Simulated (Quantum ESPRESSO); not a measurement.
The system is CaPd.

```xyz
2
Lattice="3.5057 0.0000 0.0000 0.0000 3.5057 0.0000 0.0000 0.0000 3.5057" Properties=species:S:1:pos:R:3 pbc="T T T"
Pd    1.7528    1.7528    1.7528
Ca    0.0000    0.0000    0.0000
```

The cell comes from a database or a generator and needn't be the stable form of this composition.

```yaml
Program: Quantum ESPRESSO 7.5
Task: single point
Functional: PBE
Potentials_or_basis: SSSP 1.3 efficiency PBE
Cutoff: 816 eV
Density_cutoff: 5987 eV
k_mesh: 8 × 8 × 8
Occupations: fermi-dirac, width 0.05 eV
Spin: no spin polarisation
```

On this cell: pressure 1.7 GPa; largest force zero by symmetry; band gap on the k mesh none (metal or under the smearing width).

The same run follows on a disturbed copy (atoms moved at random, drawn with an rms of 0.05 Å):

```
Pd Ca
1.0
     3.50569    0.00000    0.00000
     0.00000    3.50569    0.00000
     0.00000    0.00000    3.50569
Pd Ca
1 1
Direct
  0.50538 0.51228 0.50020
  0.00224 0.98638 0.01430
```

Problem. What changes?

Solution. The energy (extrapolated to zero smearing) moves by +7.1 meV/atom; pressure 1.9 GPa; largest force 0.274 eV/Å; band gap on the k mesh none (metal or under the smearing width).

Forces in eV/Å, atoms in the order of the input:
```
Pd  -0.029 -0.239  0.132
Ca   0.029  0.239 -0.132
```

Stress tensor (GPa, compression positive):
```
 1.97  0.02 -0.01
 0.02  1.81 -0.11
-0.01 -0.11  1.92
```

Run times: of two timed runs behind this (PBE single point; inputs of 2 atoms), the shorter took 30 s of wall time and the longer 3 min, on one thread of Arm Neoverse V1. Launch command: `OMP_NUM_THREADS=1 pw.x -in pw.in > pw.out`. The hosts were shared, so the times are rough.
